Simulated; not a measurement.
## Charge transition levels of the Se vacancy in WSe$_{2}$, term by term

Computed with an electronic-structure code, DFT PBE, scalar-relativistic, plane waves, PAW. (420 eV cutoff, 2×2×2 k-mesh, Gaussian smearing of 0.01 eV, collinear spin in charge +1 alone)

Host crystal, relaxed:

```
W Se
1.0
     3.32099    0.00000    0.00000
    -1.66049    2.87606    0.00000
     0.00000    0.00000   15.04383
W Se
2 4
Direct
  0.66667 0.33333 0.75000
  0.33333 0.66667 0.25000
  0.33333 0.66667 0.86154
  0.66667 0.33333 0.36154
  0.33333 0.66667 0.63846
  0.66667 0.33333 0.13846
```

The Se vacancy was set at (0.333, 0.667, 0.862) of the host cell, in a supercell of 42 sites (1006 Å³), relaxed at fixed cell in each charge q. The host's Kohn–Sham gap is 1.45 eV and its static dielectric constant 10.3 (mean). For each charge: the supercell's free energy over the neutral one with q electrons exchanged at the valence band top, F(q) − F(0) + qE_v; the image-charge term; and the term that aligns the potential far from the defect with the host's.

Spin-orbit coupling is left out, which matters for the bands and energies of heavy elements.

```json
{"q": "+2", "F(q) − F(0) + qE_v (eV)": "1.133", "image charge (eV)": "0.194", "alignment (eV)": "-1.706"}
{"q": "+1", "F(q) − F(0) + qE_v (eV)": "0.499", "image charge (eV)": "0.049", "alignment (eV)": "-0.590"}
{"q": "0", "F(q) − F(0) + qE_v (eV)": "0.000", "image charge (eV)": "0.000", "alignment (eV)": "-0.003"}
```

Question: Add the terms and find the levels between neighbouring charges, ε(q/q′) = [A(q′) − A(q)]/(q − q′), with and without the two corrections.

Answer: A(q): -0.379 eV for +2, -0.042 eV for +1, -0.003 eV for 0.
```tsv
level	corrected (eV over E_v)	uncorrected (eV)
(+2/+1)	0.34	-0.63
(+1/0)	0.04	-0.50
```

As a check, a point charge in a simple cubic cell of this volume has q²αe²/(2εL) = 0.198 q² eV (e² = 14.40 eV Å, α = 2.837, L = 10.02 Å); the shape of the real cell and the anisotropy of ε can change it somewhat. The term grows as q², so it pushes donor levels down and acceptor levels up. The program doubts the alignment for q = +2, +1, so levels beside it are uncertain by about that term.

Question: Which of these charges is lowest with the Fermi level at the valence band top, at mid-gap and at the conduction band bottom?

Answer: The line A(q) + qE_F that lies lowest gives the charge: +2 at E_F = 0.00 eV, 0 at E_F = 0.72 eV, 0 at E_F = 1.45 eV. The level (+2/+1) lies above (+1/0), so charge +1 is never the lowest: a negative-U pattern, with a direct (+2/0) level at 0.19 eV. In charge +2, +1 the cell has partly filled levels, from a carrier spread over the host's bands, a defect level that the small cell broadens into a band, or a degenerate defect level that the symmetric start can't split, so the levels beside it are doubtful. Without the alignment that the program doubts, the level (+2/+1) would lie at -0.78 eV, outside the gap, so these runs don't decide whether the defect changes charge there. Without the alignment that the program doubts, the level (+1/0) would lie at -0.55 eV, outside the gap, so these runs don't decide whether the defect changes charge there. Charges beyond those computed could lie lower near the band edges.

Question: The neutral defect forms at 2.71 eV with atoms taken from and returned to the elements. What are the formation energies at those three Fermi levels, and what share of sites would hold the defect at 1200 K with E_F at mid-gap, if the host still stood at that temperature?

Answer: E_f = E_f(0) + A(q) + qE_F = 2.33, 2.70, 2.70 eV. In the dilute limit the share is exp(−E_f/k_BT) = exp(−2.703/0.1034) = 4.4×10⁻¹², leaving out degeneracy and vibrational entropy. This is the Se-rich limit; a poorer supply of Se lowers E_f, in a binary host by up to its heat of formation per Se atom. The small cell and the narrow Kohn–Sham gap leave errors of tenths of an eV or more, which change the share by orders of magnitude.

Cost: 4 runs of about 65 core-minutes in all, on Arm Neoverse V2 (shared hosts).